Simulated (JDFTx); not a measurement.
The system is GaP.

```xyz
4
Lattice="3.8417 0.0000 0.0000 -1.9209 3.3270 0.0000 0.0000 0.0000 6.3329" Properties=species:S:1:pos:R:3 pbc="T T T"
Ga    0.0000    2.2180    0.0003
Ga    1.9209    1.1090    3.1668
P     0.0000    2.2180    2.3682
P     1.9209    1.1090    5.5346
```

Measurements of this composition are mostly on another form, of space group No. 216.

Program: JDFTx 1.7.0 (patched build). Alike in all runs: task single point; no spin polarisation; cell as given; cutoff (eV) 1088; smearing fermi-dirac 0.05 eV.

Order these runs on this cell by their pressure, lowest first.
A. level BLYP; potentials or basis PseudoDojo-SR-PBE-0.5-standard; k mesh 8 × 8 × 4
B. level PBEsol; potentials or basis PseudoDojo-SR-PBEsol-0.4.1-standard; k mesh 8 × 8 × 4
C. level PBE; potentials or basis PseudoDojo-SR-PBE-0.5-standard; k mesh 5 × 5 × 3

B (-0.5 GPa), C (2.7 GPa), A (6.1 GPa).

Caveats: the potentials were made for another functional, which shifts forces and pressure (some runs); an odd mesh through Γ misses points on the zone boundary, where band edges often lie (some runs).

Wall times with 4 atoms in the input: PBE single point, 1.7 min on one thread of Arm Neoverse V2; PBEsol single point, 4.8 min on one thread of Intel Xeon Platinum 8259CL (Skylake/Cascade Lake); BLYP single point, 4.8 min on one thread of Arm Neoverse V2. This isn't a like-for-like benchmark. The hosts were shared with other jobs.
